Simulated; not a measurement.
The system is P, a slab with vacuum.

```
P
1.0
     3.28373    0.00000    0.00000
     0.00000   34.85703    0.00000
     0.00000    0.00000    4.63208
P
4
Direct
  0.50000 0.97026 0.90785
  0.50000 0.02974 0.09215
  0.00000 0.02974 0.40785
  0.00000 0.97026 0.59215
```

The slab is cut from a database's or a generator's crystal, which needn't be the stable form of the element.

Base run:

* Program: an electronic-structure code
* Functional: PBEsol
* Potentials or basis: all-electron LAPW, scalar-relativistic
* Cutoff: 224 eV (chosen from the basis error)
* Basis error allowed: 0.002 eV/atom
* k mesh: 8 × 1 × 6
* Occupations: fermi-dirac, width 0.05 eV
* Spin: no spin polarisation

Its results: band gap on the k mesh 0.89 eV, direct; largest force 0.269 eV/Å.

Problem. The run is repeated on the same cell with these changes: functional from PBEsol to r2SCAN. What comes out?

Solution. Band gap on the k mesh 1.11 eV, direct; largest force 0.104 eV/Å.

r2SCAN gives the wider gap, since meta-GGAs in the generalised Kohn-Sham scheme recover part of the derivative discontinuity.

Wall time of the runs with 4 atoms in the input: PBEsol band structure, 75 s; r2SCAN band structure, 84 s. They ran on 2 threads of Arm Neoverse V1. The times give a sense of scale, and aren't a controlled comparison. The hosts were shared with other jobs. The program was a development build.
